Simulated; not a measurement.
# How much does the functional matter for the cell of Cd$_{3}$P$_{2}$?

The starting cell, a database entry at a slightly rescaled volume:

```yaml
crystal:
  lattice:
    - [6.07172, 0.00000, 0.00000]
    - [0.00000, 6.07172, 0.00000]
    - [0.00000, 0.00000, 6.07172]
  atoms:
    - { symbol: Cd, position: [0.00000, 0.50000, 0.50000] }
    - { symbol: Cd, position: [0.00000, 0.50000, 0.00000] }
    - { symbol: Cd, position: [0.50000, 0.00000, 0.50000] }
    - { symbol: Cd, position: [0.00000, 0.00000, 0.50000] }
    - { symbol: Cd, position: [0.50000, 0.00000, 0.00000] }
    - { symbol: Cd, position: [0.50000, 0.50000, 0.00000] }
    - { symbol: P, position: [0.25000, 0.25000, 0.25000] }
    - { symbol: P, position: [0.25000, 0.75000, 0.75000] }
    - { symbol: P, position: [0.75000, 0.75000, 0.25000] }
    - { symbol: P, position: [0.75000, 0.25000, 0.75000] }
```

Atoms and cell were relaxed at zero pressure with plane-wave PAW DFT (one set of PAW datasets, made under PBE, for all functionals; 420 eV, r2SCAN 500 eV; 5×5×5 Γ-centred mesh, fermi-dirac occupations of width 0.100 eV; no spin polarisation, no spin-orbit coupling, no dispersion correction), keeping the symmetry (Pn-3m, No. 224).

**Question.** How do the functionals compare?

**Answer.** The relaxed conventional cells:

```csv
functional,a (Å),volume (Å³/atom),formation energy (eV/atom)
LDA,6.074,22.41,0.159
PBEsol,6.143,23.18,0.142
PBE,6.256,24.49,0.111
r2SCAN,6.196,23.78,0.050
```

LDA gives the smallest volume and PBE the largest, 9.3 % more, the usual order, since LDA overbinds and PBE's gradient terms loosen the lattice. PBEsol lies 3.5 % and r2SCAN 6.1 % over LDA. The formation energies span 0.11 eV an atom, lowest under r2SCAN.

Caveats: each relaxation keeps the start's symmetry, so a distorted cell may lie lower; computed cells are at 0 K with fixed nuclei; all formation energies are positive, so the entry may not be the true structure of this compound; formation energies are at zero smearing against the elements' usual phases under the same functional, gases as free molecules, uncorrected.

Time and hardware: 5 timed runs behind this (inputs of 10 atoms) needed 8.1 to 40 s of wall time each (median 14 s), on 4 threads of Intel Xeon Platinum 8488C (Sapphire Rapids). Launch command: `dft run input.yaml --threads 4 --pin off --max-ram 10240MiB --backend cpu --events-out ev --progress --plain --runs-dir out`. The hosts were shared, and the program was a development build.
